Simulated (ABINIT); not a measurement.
YN:

```xyz
2
Lattice="0.0000 2.4385 2.4385 2.4385 0.0000 2.4385 2.4385 2.4385 0.0000" Properties=species:S:1:pos:R:3 pbc="T T T"
Y     0.0000    0.0000    0.0000
N     2.4385    2.4385    2.4385
```

Program: ABINIT 10.8.3 (patched build). Alike in all runs: potentials or basis PseudoDojo NC SR PBE v0.4.1 standard; no spin polarisation; cell as given; cutoff (eV) 952. Hardware: 4 MPI ranks on Arm Neoverse V1 (shared host).

Q: Order these runs on this cell by their wall time, lowest first.
A. task single point; level PBE-EpsX; k mesh 6 × 6 × 6; smearing fixed; most SCF steps 60; thinning of the exchange mesh (fockdownsampling) 2 × 2 × 2; dielectric constant that sets the share 10.6942
B. task dielectric tensor; level PBE; k mesh 4 × 4 × 4, with 4 shifts; smearing fixed; stop of the response cycle (tolvrs) 1e-10; acoustic sum rule (asr) 1
C. task single point; level PBE; k mesh 7 × 7 × 7; smearing fermi-dirac 0.05 eV

A: C (6.1 s), B (110 s), A (460 s).
